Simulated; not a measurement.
# GdB2 (P6/mmm): reference runs

Reference runs on GdB2: the cell as given and a disturbed copy.

All numbers are computed with an electronic-structure code; they aren't measurements. Logs are shortened: lines on timing, memory, paths and dates and some standing lists are left out, and cuts for length are marked.

### 1 The crystal as given

Symmetry: P6/mmm, No. 191, hexagonal system. Conventional cell: a = 3.302 Å, b = 3.302 Å, c = 3.946 Å, α = 90.00°, β = 90.00°, γ = 120.00°. Around Gd (site symmetry 6/mmm) lie 12 B at 2.74 Å. B (site symmetry -6m2) is surrounded by 3 B at 1.91 Å.

The cell comes from a database or a generator and needn't be the stable form of this composition.

### 2 Single point, PBE, collinear spin, ferromagnetic start

Contents of input.yaml:

```yaml
crystal:
  lattice:
    - [3.3020300589, 0.0, 0.0]
    - [-1.6510150294, 2.859641915, 0.0]
    - [0.0, 0.0, 3.946017]
  atoms:
    - { symbol: Gd, position: [0.0, 0.0, 0.0], spin: 7.0 }
    - { symbol: B, position: [0.3333333333, 0.6666666667, 0.5] }
    - { symbol: B, position: [0.6666666667, 0.3333333333, 0.5] }
hamiltonian:
  xc: pbe
  pseudopotentials: { kind: paw }
magnetization:
  spin_polarized: true
kpoints:
  mp_grid: { grid: [9, 9, 7] }
scf:
  occupations: { method: fermi_dirac, width: 0.05 }
output:
  forces: true
  stress: true
  eigenvalues: true
  write_density: true
  write_potential: true
  elf: true
  volumetric_format: npy
```

Potentials or basis: built-in PAW.

Run with:

```bash
$ dft run input.yaml --threads 2 --pin off --max-ram 5120MiB --backend cpu --events-out ev --progress --plain --runs-dir out
```

The log of the run:

```text
Warning: RAYON_NUM_THREADS=2 ignored (pool sized by the plan → 2); use --threads N
Engine: dft, aarch64-unknown-linux-gnu
Pseudopotentials: kind: paw
Pseudopotential: Gd, paw, valence charge 18, recommended cutoff 420 eV (normal), Gd.paw
Pseudopotential: B, paw, valence charge 3, recommended cutoff 420 eV (normal), B.paw
Functional definition: PBE
  parameter kappa = 0.804
  parameter beta = 0.06672455060314922
  exchange = pbe_x(kappa = kappa, mu = beta*pi^2/3)
  correlation = pbe_c(beta = beta)
Crystal: 3 atoms, lattice volume = 37.261 Å³
Basis set: ecut = 420 eV, 733 PW (Γ), exchange–correlation on 48×48×54 points (8 copies of the dense FFT grid, shifted against one another)
Bands: 20, of which v1, the nominal top of the filled ones, is band 12 counted from 1 (11 counted from 0)
Symmetry: 24 space group operations
Space group: P6/mmm (ITA 191), of the structure as read, at distance tolerance 3.3e-5 Å
Magnetic group: BNS 191.233 (UNI 1463), of the structure as read, at distance tolerance 3.3e-5 Å
k-points: 48 of 567
Non-local potential: Gd, projectors of the file, l = 0: 3, l = 1: 2, l = 2: 2, l = 3: 3
Non-local potential: B, projectors of the file, l = 0: 2, l = 1: 2, l = 2: 1
PAW form: soft (Blöchl's): semilocal exchange-correlation on the pseudo side does not see the compensation charge
PAW one-centre angular grid: Gd, 590 points (default); XC on 64 Gauss nodes
PAW one-centre angular grid: B, 110 points (default); XC on 64 Gauss nodes
Initial density: superposition of atomic densities (chi_scale 0.1, normalization cell, long waves kept (reshape's long-wave potential 0.00 eV rms))
Starting moments: Σ|m| = 7 μB on 1 of 3 sites
Initial wavefunctions: pseudopotential atomic-orbital guess
Functional: x = pbe(κ = 0.804, μ = 0.2195149727645171), c = pbe(β = 0.06672455060314922)
SCF iter   1: F=—  HF=-9645.824173 eV  |F-HF|=—  |Δ(HF+E_count)|=         —  Δρ=5.93e-2 (↑2.80e-2 ↓5.93e-2)  dr2=4.00e0  dr2_m=1.47e-1  M=7.038 μB ∫|m|=7.065 μB  β_m=0.30  ethr=3.10e-3  ⟨swp⟩=5.8  Hψ=8797  notcnv=0
Mixer restart at iter 1: flushing history
preconditioner: auto → none  [metal: Δε(μ)=0.034 eV  Ē_g=11.510 eV  σ=0.050 eV  W_gap=0.17  n_scr=8 (ndim 8)  ℏωp=28.5 eV  f_vac=0.000  D(μ)=1.06/eV (n_scr^D=8)  sad-step TF]
SCF iter   2: F=—  HF=-9645.717061 eV  |F-HF|=—  |Δ(HF+E_count)|=   1.07e-1  Δρ=4.42e-2 (↑1.93e-2 ↓4.42e-2)  dr2=1.97e0  dr2_m=1.32e-1  M=7.074 μB ∫|m|=7.104 μB  β_m=0.65  ethr=3.10e-3  ⟨swp⟩=2.8  Hψ=4079  notcnv=0  defer=129
SCF iter   3: F=—  HF=-9645.588169 eV  |F-HF|=—  |Δ(HF+E_count)|=   1.29e-1  Δρ=1.46e-2 (↑1.46e-2 ↓1.13e-2)  dr2=1.96e-1  dr2_m=1.87e-3  M=7.176 μB ∫|m|=7.222 μB  β_m=0.56  ethr=3.10e-3  ⟨swp⟩=3.4  Hψ=4370  notcnv=0  defer=129
SCF iter   4: F=—  HF=-9645.494434 eV  |F-HF|=—  |Δ(HF+E_count)|=   9.37e-2  Δρ=3.41e-3 (↑2.25e-3 ↓3.41e-3)  dr2=3.69e-3  dr2_m=1.75e-3  M=7.195 μB ∫|m|=7.238 μB  β_m=0.61  ethr=8.18e-4  ⟨swp⟩=2.7  Hψ=4819  notcnv=0  defer=166
SCF iter   5: F=—  HF=-9645.496474 eV  |F-HF|=—  |Δ(HF+E_count)|=   2.04e-3  Δρ=1.31e-3 (↑1.31e-3 ↓7.16e-4)  dr2=1.08e-3  dr2_m=1.57e-4  M=7.206 μB ∫|m|=7.253 μB  β_m=0.80  ethr=1.54e-5  ⟨swp⟩=2.4  Hψ=4010  notcnv=0  defer=166
SCF iter   6: F=—  HF=-9645.497368 eV  |F-HF|=—  |Δ(HF+E_count)|=   8.94e-4  Δρ=4.42e-4 (↑2.25e-4 ↓4.42e-4)  dr2=2.43e-4  dr2_m=2.00e-5  M=7.210 μB ∫|m|=7.259 μB  β_m=0.75  ethr=4.48e-6  ⟨swp⟩=2.0  Hψ=3495  notcnv=0  defer=166
SCF iter   7: F=—  HF=-9645.497371 eV  |F-HF|=—  |Δ(HF+E_count)|=   3.07e-6  Δρ=1.19e-4 (↑6.61e-5 ↓1.19e-4)  dr2=9.38e-6  dr2_m=2.37e-6  M=7.213 μB ∫|m|=7.262 μB  β_m=0.86  ethr=1.01e-6  ⟨swp⟩=2.3  Hψ=3046  notcnv=0  defer=166
SCF iter   8: F=—  HF=-9645.497377 eV  |F-HF|=—  |Δ(HF+E_count)|=   6.47e-6  Δρ=3.18e-5 (↑2.60e-5 ↓3.18e-5)  dr2=1.44e-7  dr2_m=2.70e-7  M=7.214 μB ∫|m|=7.264 μB  β_m=0.93  ethr=3.91e-8  ⟨swp⟩=2.0  Hψ=3054  notcnv=0  defer=166
SCF iter   9: F=-9645.497379 eV  HF=-9645.497379 eV  |F-HF|=4.06e-8  |Δ(HF+E_count)|=   1.39e-6  Δρ=7.96e-6 (↑4.41e-6 ↓7.96e-6)  dr2=6.20e-8  dr2_m=7.19e-9  M=7.215 μB ∫|m|=7.265 μB  ethr=4.17e-10  ⟨swp⟩=11.0  Hψ=14471  notcnv=0
SCF 1 converged in 9 iterations: F = -9645.497379 eV  dr2 = 6.20e-8
SCF converged after 9 iterations
Magnetization: 7.2147 μB (15.6074 up, 8.3926 down)
Absolute magnetization: 7.2649 μB (∫|ρ↑−ρ↓|, with the PAW one-centre terms)
Spin contamination: 0.0238 ħ² per cell (⟨S²⟩ above its minimum at these occupations)
Per-site moments (μB) at R_I (Å): [(6.969675792954137, 1.1317266618852777), (-0.008593014560421861, 0.7864015266342437), (-0.008593014560421752, 0.7864015266342437)]
Free energy (F): -9645.497379 eV
Harris-Foulkes:  -9645.497379 eV  (|F-HF|=4.06e-8)
Internal energy: -9645.486168 eV  (E = F + TS)
E sigma→0 (E₀):  -9645.491773 eV
Entropy (-TS):   -0.011211 eV (-3.737 meV/atom)
Fermi energy:    14.212719 eV
--- Per-component energies (eV) ---
  E_band       = 77.196414
  E_kinetic    = 503.779801
  E_local      = -1923.734681  (includes V_loc(G=0)·N_el)
  E_nonlocal   = 306.429365
  E_hartree    = 814.953759
  E_xc         = -300.314948
  E_vxc        = -332.960661  (∫ρ·V_xc dr)
  E_paw        = -6604.095273  (= ΣΔE_a)
  E_vpaw       = -106.236439  (= ΣTr[D̂ρ^β])
  E_aug_tail   = -0.000006  (compensation charges beyond the density's cutoff)
  E_ewald      = -2442.504184
  E_smearing   = -0.011211  (= −TS)
  E_closure    = -0.000000  (closes the sum)
  Σ components = -9645.497379   (vs F -9645.497379, Δ=0.00e0)
--- Forces (eV/Å), atoms counted from 1 ---
  atom   1  Gd     0.00000000     0.00000000     0.00000000
  atom   2  B     -0.00000000    -0.00000000     0.00000000
  atom   3  B      0.00000000     0.00000000     0.00000000
  max |Σ_I F_I| component: 3.70e-17 eV/Å
--- Stress (GPa, compression-positive) ---
       -0.409190      -0.000000       0.000000
       -0.000000      -0.409190       0.000000
        0.000000       0.000000      -0.507665
  P = ⅓ Tr σ = -0.4420 GPa (-4.420 kbar)
--- Band table (eV; the first three rows and the last of 96) ---
  k-point 0 ↑: bands = ["-29.6878", "-7.2058", "-6.5877", "-6.5877", "3.5557", "10.5742", "10.6008", "10.7780", "10.7780", "10.8072", "10.8072", "10.9219", "12.9848", "13.3286", "13.4886", "13.4886", "19.1902", "19.1902", "19.7729", "19.9358"]
  k-point 1 ↑: bands = ["-29.6862", "-7.2703", "-6.5844", "-6.5844", "3.8276", "10.5602", "10.5744", "10.7559", "10.7559", "10.8162", "10.8162", "10.9219", "11.8026", "13.6636", "13.6636", "14.4480", "18.6621", "18.6621", "18.7631", "18.7631"]
  k-point 2 ↑: bands = ["-29.6825", "-7.4102", "-6.5769", "-6.5769", "4.5243", "10.1258", "10.5747", "10.7109", "10.7109", "10.8375", "10.8375", "10.8475", "10.9220", "14.1403", "14.1403", "15.6295", "17.5543", "17.5543", "17.7993", "17.7993"]
  k-point 47 ↓: bands = ["-26.4383", "-5.2870", "-5.2870", "-4.9269", "7.3995", "7.3995", "11.2216", "14.0660", "14.0660", "15.7784", "15.9303", "15.9303", "16.0579", "16.0691", "16.0691", "16.1343", "20.9539", "21.7842", "21.7842", "22.9870"]
```

Wall time 4.1 s (2 threads of Arm Neoverse V1, shared host); peak memory 0.39 GiB.

Results:

| Quantity | Value |
| --- | --- |
| Free energy | -9645.4974 eV |
| Pressure | -0.4 GPa |
| Band gap on the k mesh | none (metal or under the smearing width) |
| Net moment | 7.21 μB per cell |
| Absolute moment | 7.26 μB per cell |
| Site moments | Gd +6.97; B -0.01 μB |

Caveat: spin-orbit coupling is left out, which moves the levels of the heavy elements; a cell with one magnetic atom can't hold antiferromagnetic order, which such compounds often take; without U or exact exchange the f levels are misplaced, which can shift volumes.

### 3 Single point, PBE, collinear spin, ferromagnetic start (atoms moved at random, drawn with an rms of 0.05 Å)

Contents of input.yaml:

```yaml
crystal:
  lattice:
    - [3.3020300589, 0.0, 0.0]
    - [-1.6510150294, 2.859641915, 0.0]
    - [0.0, 0.0, 3.946017]
  atoms:
    - { symbol: Gd, position: [-0.010317, -0.019892, -0.003952], spin: 7.0 }
    - { symbol: B, position: [0.324247, 0.678066, 0.502939] }
    - { symbol: B, position: [0.675805, 0.335693, 0.502365] }
hamiltonian:
  xc: pbe
  pseudopotentials: { kind: paw }
magnetization:
  spin_polarized: true
kpoints:
  mp_grid: { grid: [9, 9, 7] }
scf:
  occupations: { method: fermi_dirac, width: 0.05 }
output:
  forces: true
  stress: true
  eigenvalues: true
```

Potentials or basis: built-in PAW.

Run with:

```bash
$ dft run input.yaml --threads 2 --pin off --max-ram 5120MiB --backend cpu --events-out ev --progress --plain --runs-dir out
```

Wall time 33 s (2 threads of Arm Neoverse V1, shared host); peak memory 0.69 GiB.

Results (log left out):

```yaml
Free_energy: -9645.4538 eV
Pressure: 0.0 GPa
Largest_force: 0.662 eV/Å
Band_gap_on_the_k_mesh: none (metal or under the smearing width)
Net_moment: 7.20 μB per cell
Absolute_moment: 7.26 μB per cell
Site_moments: Gd +6.95; B -0.01 μB
```

Forces in eV/Å, atoms in the order of the input:
```
Gd  -0.091  0.531  0.197
B    0.526 -0.387 -0.114
B   -0.434 -0.144 -0.083
```

Stress tensor (GPa, compression positive):
```
 0.75 -2.24 -0.06
-2.24 -1.20  0.30
-0.06  0.30  0.54
```

Levels at points of the mesh, in eV from the Fermi level:
Spin up:
```csv
k point,band 12,band 13,band 14,band 15,band 16,band 17,band 18,band 19,band 20
"(0.00, 0.00, 0.00)",-3.30,-1.29,-1.04,-0.88,-0.43,4.65,4.98,5.56,5.68
```
Spin down:
```tsv
k point	band 5	band 6	band 7	band 8	band 9	band 10	band 11	band 12
(0.00, 0.00, 0.00)	-10.52	-1.08	-0.88	-0.34	-0.16	1.17	1.65	1.71
```

Caveat: spin-orbit coupling is left out, which moves the levels of the heavy elements; a cell with one magnetic atom can't hold antiferromagnetic order, which such compounds often take; without U or exact exchange the f levels are misplaced, which can shift volumes. The state reached can hang on the start; a lower one may exist.
